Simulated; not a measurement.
This run on EuMg2Sb2 needs a look.

Contents of input.yaml:

```yaml
crystal:
  lattice:
    - [4.695, 0.0, 0.0]
    - [-2.3475, 4.0659892708, 0.0]
    - [0.0, 0.0, 7.724]
  atoms:
    - { symbol: Eu, position: [0.0, 0.0, 0.0], spin: 7.0 }
    - { symbol: Sb, position: [0.3333333333, 0.6666666667, 0.2529] }
    - { symbol: Sb, position: [0.6666666667, 0.3333333333, 0.7471] }
    - { symbol: Mg, position: [0.6666666667, 0.3333333333, 0.3692] }
    - { symbol: Mg, position: [0.3333333333, 0.6666666667, 0.6308] }
hamiltonian:
  xc: pbesol
  pseudopotentials: { kind: paw }
magnetization:
  spin_polarized: true
kpoints:
  mp_grid: { grid: [7, 7, 4] }
  band_path:
    path:
      - [[0.0, 0.0, 0.0], [0.5, 0.0, 0.0], [0.3333333333, 0.3333333333, 0.0], [0.0, 0.0, 0.0], [0.0, 0.0, 0.5], [0.5, 0.0, 0.5], [0.3333333333, 0.3333333333, 0.5], [0.0, 0.0, 0.5]]
      - [[0.5, 0.0, 0.5], [0.5, 0.0, 0.0]]
      - [[0.3333333333, 0.3333333333, 0.0], [0.3333333333, 0.3333333333, 0.5]]
    npoints: 14
scf:
  occupations: { method: fermi_dirac, width: 0.05 }
  n_extra_bands: 12
  max_iter: 60
output:
  forces: true
  stress: true
  eigenvalues: true
  fatbands: false
basis:
  ecutwfc: "520 ev"
```

Potentials or basis: built-in PAW.

Launch:

```sh
$ dft run input.yaml --threads 2 --pin off --max-ram 5632MiB --backend cpu --events-out ev --progress --plain --runs-dir out
```

Output:

```text
Error: YAML parse error: error: line 35 column 12: unknown unit factor `ev` — a unit is read by its exact case: `eV` is a unit here, `ev` is not
  --> <input>:35:12
   |
33 |   fatbands: false
34 | basis:
35 |   ecutwfc: "520 ev"
   |            ^ unknown unit factor `ev` — a unit is read by its exact case: `eV` is a unit here, `ev` is not
```

Q: How did it end, and where is the flaw?

A: The program refused the input. The input holds a flaw that was put in on purpose: a cutoff in the wrong unit (basis.ecutwfc = 520 ev).

A sound run on the same cell differs in these lines of the main input:
```diff
@@ -28 +27,0 @@
-  max_iter: 60
@@ -33,3 +32 @@
-  fatbands: false
-basis:
-  ecutwfc: "520 ev"
+  fatbands: true
```
